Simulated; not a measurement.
Run this with the program, Python API and show what comes out.

Input file `ta2o5.cif`:
```cif
data_Ta2O5
_cell_length_a 3.677000
_cell_length_b 3.897000
_cell_length_c 6.217000
_cell_angle_alpha 90.00000
_cell_angle_beta 90.00000
_cell_angle_gamma 90.00000
_symmetry_space_group_name_H-M 'P 1'
_symmetry_Int_Tables_number 1
loop_
_symmetry_equiv_pos_as_xyz
'x, y, z'
loop_
_atom_site_label
_atom_site_type_symbol
_atom_site_fract_x
_atom_site_fract_y
_atom_site_fract_z
Ta1 Ta    0.500000    0.000000    0.500000
Ta2 Ta    0.000000    0.000000    0.000000
O3 O    0.000000    0.000000    0.319000
O4 O    0.000000    0.000000    0.681000
O5 O    0.500000    0.500000    0.500000
O6 O    0.500000    0.000000    0.000000
O7 O    0.000000    0.500000    0.000000
```

Script `ta2o5.py`:
```python
"""Relax cell and ions of Ta2O5."""

from pathlib import Path
import json
import warnings

import dft as az
from ase import Atoms
from ase.io import write
from ase.io import read
from ase.neighborlist import neighbor_list
import numpy as np
from pymatgen.core import Structure
from scipy.ndimage import map_coordinates

def edges_and_angles(cell):
    cell = np.asarray(cell)
    a, b, c = np.linalg.norm(cell, axis=1)
    cosines = cell[1] @ cell[2] / (b * c), cell[0] @ cell[2] / (a * c), cell[0] @ cell[1] / (a * b)
    return (a, b, c, *np.degrees(np.arccos(cosines)))


def main() -> None:
    warnings.simplefilter("ignore", az.DeckWarning)

    atoms = read("ta2o5.cif")
    xtal = az.Crystal.from_ase(atoms)

    # a pressure is positive in compression
    calculation = (
        xtal.calculation()
        .functional(az.Functional.PBE)
        .pseudopotentials("paw")
        .basis(420)
        .kpoints(mesh=(6, 6, 4))
        .occupations("Fixed")
        .relax(force_tolerance=0.01, pressure=200 * az.kbar)
        .density()
        .potential()
        .electron_localization_function()
        .output_files(volumetric_format="npy")
    )
    result = calculation.run(events_out="events.ndjson")
    with open("events.ndjson") as stream:
        events = [json.loads(line) for line in stream]
    steps = [e["data"] for e in events if e["event"] == "relax_step"]
    rep = result.report
    for s in steps:
        flag = "" if s["accepted"] else "  (rejected)"
        print("step %2d  E = %.5f eV  largest force component = %.4f eV/A%s" % (s["step"], s["lagrangian_ev"], s["allowed_force_max_ev_ang"], flag))

    first, last = steps[0], steps[-1]
    symbols = [site.symbol for site in result.lattice.sites]
    print(f"energy gained {first['lagrangian_ev'] - last['lagrangian_ev']:.4f} eV in {len(steps) - 1} steps")
    for label, vectors in (("before", first["cell_ang"]), ("after", result.lattice.cell_ang)):
        print(label, "a b c (A) {:.4f} {:.4f} {:.4f}  angles {:.2f} {:.2f} {:.2f}".format(*edges_and_angles(vectors)), f" V = {abs(np.linalg.det(vectors)):.3f} A^3")
    print("final stress xx yy zz (GPa, compression positive):", np.round(np.diag(rep["stress_gpa"]), 3) + 0.0)

    relaxed = Atoms(symbols, positions=[site.position_ang for site in result.lattice.sites], cell=result.lattice.cell_ang, pbc=True)
    write("relaxed.vasp", relaxed, format="vasp")

    change = np.array(last["positions_ang"]) @ np.linalg.inv(last["cell_ang"]) - np.array(first["positions_ang"]) @ np.linalg.inv(first["cell_ang"])
    moved = np.linalg.norm(change @ np.array(last["cell_ang"]), axis=1)
    print("displacement within the cell, strain taken out (A):", " ".join(f"{s}:{d:.3f}" for s, d in zip(symbols, moved)))

    final = Atoms(symbols, positions=last["positions_ang"], cell=result.lattice.cell_ang, pbc=True)
    i, j, d = neighbor_list("ijd", final, 4.5)
    print("neighbours within 1.2 times the shortest distance of each atom (A)")
    for atom in range(len(final)):
        near = [m for m in np.argsort(d) if i[m] == atom]
        shell = [m for m in near if d[m] < 1.2 * d[near[0]]]
        print(f"{symbols[atom]}{atom} ({len(shell)}):", ", ".join(f"{symbols[j[m]]} {d[m]:.3f}" for m in shell))

    print("atom   start x y z (A)              end x y z (A)")
    for symbol, a, b in zip(symbols, first["positions_ang"], last["positions_ang"]):
        print(f"{symbol:3s}", " ".join(f"{v:8.4f}" for v in a), "  ", " ".join(f"{v:8.4f}" for v in b))

    print(f"free energy      {rep['free_energy_ev']:.5f} eV")
    print(f"per atom         {rep['free_energy_ev'] / len(result.lattice.sites):.5f} eV")
    print(f"SCF iterations   {rep['n_iterations']}  (converged: {rep['converged']})")

    folder = Path(result.write_results("fields"))
    print("densities in e/A^3, potentials in eV, ELF without unit")
    for name in sorted(p.name for p in folder.glob("*.npy")):
        field = np.load(folder / name)
        print(f"{name:16s} {str(field.shape):16s} min {field.min():10.4f}  mean {field.mean():10.4f}  max {field.max():10.4f}")

    final = Structure(result.lattice.cell_ang, [s.symbol for s in result.lattice.sites], [s.position_frac for s in result.lattice.sites])
    # the grid holds the pseudo-density, which differs from the true one inside the cores
    rho = result.density()
    total = sum(channel.density_e_per_ang3 for channel in rho.channels[:2])
    grid_cell = np.asarray(rho.fft_grid_basis) @ result.lattice.cell_ang
    partner = min(final.get_neighbors(final[0], 5.0), key=lambda n: n.nn_distance)
    line = np.linspace(final[0].coords, partner.coords, 13)
    points = (line @ np.linalg.inv(grid_cell)) * rho.dims
    values = map_coordinates(total, points.T, order=3, mode="grid-wrap")
    print(f"from {final[0].specie} to {partner.specie}, {partner.nn_distance:.3f} A")
    for t, value in zip(np.linspace(0, partner.nn_distance, 13), values):
        print(f"{t:7.3f} A  {value:9.4f} e/A^3")


if __name__ == "__main__":
    main()
```

Running `python ta2o5.py` prints:
```text
step  1  E = -22706.73328 eV  largest force component = 0.8556 eV/A
step  2  E = -22706.34308 eV  largest force component = 0.3593 eV/A
step  3  E = -22706.54849 eV  largest force component = 0.1087 eV/A
step  4  E = -22706.54996 eV  largest force component = 0.0312 eV/A
step  5  E = -22706.55002 eV  largest force component = 0.0011 eV/A
step  6  E = -22706.53982 eV  largest force component = 0.0009 eV/A
step  7  E = -22706.53163 eV  largest force component = 0.0038 eV/A
step  8  E = -22706.53128 eV  largest force component = 0.0039 eV/A
energy gained -0.2020 eV in 7 steps
before a b c (A) 3.6770 3.8970 6.2170  angles 90.00 90.00 90.00  V = 89.085 A^3
after a b c (A) 3.6350 3.8070 6.2102  angles 90.00 90.00 90.00  V = 85.940 A^3
final stress xx yy zz (GPa, compression positive): [20.016 20.002 19.997]
displacement within the cell, strain taken out (A): Ta:0.000 Ta:0.000 O:0.018 O:0.018 O:0.000 O:0.000 O:0.000
neighbours within 1.2 times the shortest distance of each atom (A)
Ta0 (6): O 1.904, O 1.904, O 2.127, O 2.127, O 2.127, O 2.127
Ta1 (6): O 1.817, O 1.817, O 1.904, O 1.904, O 1.999, O 1.999
O2 (4): Ta 1.999, Ta 2.127, Ta 2.127, O 2.212
O3 (4): Ta 1.999, Ta 2.127, Ta 2.127, O 2.212
O4 (2): Ta 1.904, Ta 1.904
O5 (2): Ta 1.817, Ta 1.817
O6 (2): Ta 1.904, Ta 1.904
atom   start x y z (A)              end x y z (A)
Ta    1.8385   0.0000   3.1085      1.8175  -0.0000   3.1051
Ta    0.0000   0.0000   0.0000      0.0000   0.0000  -0.0000
O     0.0000   0.0000   1.9832      0.0000  -0.0000   1.9992
O     0.0000   0.0000   4.2338      0.0000  -0.0000   4.2110
O     1.8385   1.9485   3.1085      1.8175   1.9035   3.1051
O     1.8385   0.0000   0.0000      1.8175   0.0000  -0.0000
O     0.0000   1.9485   0.0000     -0.0000   1.9035  -0.0000
free energy      -22706.53128 eV
per atom         -3243.79018 eV
SCF iterations   8  (converged: True)
densities in e/A^3, potentials in eV, ELF without unit
elf.npy          (25, 27, 45)     min     0.0044  mean     0.3096  max     0.8353
rho.npy          (25, 27, 45)     min     0.0127  mean     0.6516  max     7.7852
v_es.npy         (25, 27, 45)     min   -87.1622  mean     4.8451  max    16.2577
v_tot.npy        (25, 27, 45)     min  -116.2231  mean    -5.8600  max    12.8264
from Ta to O, 1.904 A
  0.000 A     3.0364 e/A^3
  0.159 A     3.6288 e/A^3
  0.317 A     4.5176 e/A^3
  0.476 A     4.3725 e/A^3
  0.635 A     3.1553 e/A^3
  0.793 A     1.8166 e/A^3
  0.952 A     1.1042 e/A^3
  1.110 A     1.1929 e/A^3
  1.269 A     1.9753 e/A^3
  1.428 A     3.6744 e/A^3
  1.586 A     5.8483 e/A^3
  1.745 A     7.3159 e/A^3
  1.904 A     7.7404 e/A^3
```

It writes `relaxed.vasp`:
```text
Ta O
 1.0000000000000000
     3.6349953789610412    0.0000000000000000    0.0000000000000000
     0.0000000000000000    3.8070189607977407   -0.0000000000000000
     0.0000000000000000   -0.0000000000000000    6.2101873604553406
 Ta  O
   2   5
Cartesian
  1.8174976894805206 -0.0000000000000000  3.1050936802276703
  0.0000000000000000  0.0000000000000000 -0.0000000000000000
  0.0000000000000000 -0.0000000000000000  1.9992253119510344
  0.0000000000000000 -0.0000000000000000  4.2109620485043067
  1.8174976894805206  1.9035094803988701  3.1050936802276703
  1.8174976894805206  0.0000000000000000 -0.0000000000000000
 -0.0000000000000000  1.9035094803988701 -0.0000000000000000
```

What to keep in mind:
- Total energies depend on the potentials; only differences at equal settings carry meaning.
- Spin is left out of this run.
- Part of the cell is held or a pressure is applied, so the end point needn't be the zero-pressure lattice.
- At a fixed pressure a relaxation lowers the enthalpy F + PV, while F alone can rise.
- With fixed filling the reported Fermi level is the top filled level among the k-points of the SCF.
- Energies along a relaxation are free energies. Rows at an unchanged volume are solved on a plane-wave basis chosen afresh for that cell, so the energy can jump there; the script counts such rows among its steps.
- Symmetry holds the cell in this phase, whether or not it is the stable one at this pressure.
- Spin-orbit coupling, which matters for elements this heavy, is left out.
- Grid values close to the nuclei reflect the PAW or pseudopotential construction, not the all-electron fields.
- The structure is a deposited one; some such entries were measured under pressure or heat, so a shift against it needn't be the functional's error alone.
- Timing: 68 s on 1 thread of Arm Neoverse V1, with other jobs on the host, peak memory 0.55 GiB.
